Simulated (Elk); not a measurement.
## Deep levels in PrN

```
Pr N
1.0
     0.00000    2.60663    2.60663
     2.60663    0.00000    2.60663
     2.60663    2.60663    0.00000
Pr N
1 1
Direct
  0.50000 0.50000 0.50000
  0.00000 0.00000 0.00000
```

Atoms are numbered in the order listed.

Structure from Materials Project entry mp-343 (possibly hypothetical), not relaxed further.

Semilocal functionals without a Hubbard term describe localised f shells poorly; where the shell is localised, the real material differs.

Runs of this kind can end on a higher state of the open shell or of the magnetic order, so this needn't be the ground state of the method.

These are results of DFT, PBE, all-electron APW+lo, Dirac cores, scalar-relativistic bands (Elk 11.2.3 with local patches), not measurements.

Sampling and basis: a Γ-centred 11×11×11 k mesh, Fermi–Dirac smearing of 0.0816 eV, R·Kmax = 8 on the mean sphere radius, lmax = 10, spin-polarised from start moments Pr1 up, ending with a cell moment of 1.95 μB; no run of a second program bears this one out, and levels, gaps and moments can depend on Elk's basis and start.

Levels are Kohn–Sham eigenvalues in eV below the Fermi level. Cores are solved by the Dirac equation on point nuclei, without Breit or QED terms; the bands are scalar-relativistic. These are initial-state values: measured binding energies are usually larger (except deep s levels of the heaviest atoms), while splittings and shifts carry over better.

Pr1 (sphere radius 2.76 bohr, 56.73 e inside): 1s 41778.9, 2s 6717.8, 2p1/2 6348.5, 2p3/2 5866.3, 3s 1449.75, 3p1/2 1292.78, 3p3/2 1197.26, 3d3/2 923.53, 3d5/2 902.96, 4s 287.84, 4p1/2 229.04, 4p3/2 208.35, 4d3/2 111.74, 4d5/2 108.09
N2 (sphere radius 1.77 bohr, 6.29 e inside): 1s 375.87

Timing: the Elk run behind this (2 atoms in its input) needed 4.7 min of wall time on one thread (processor not recorded).
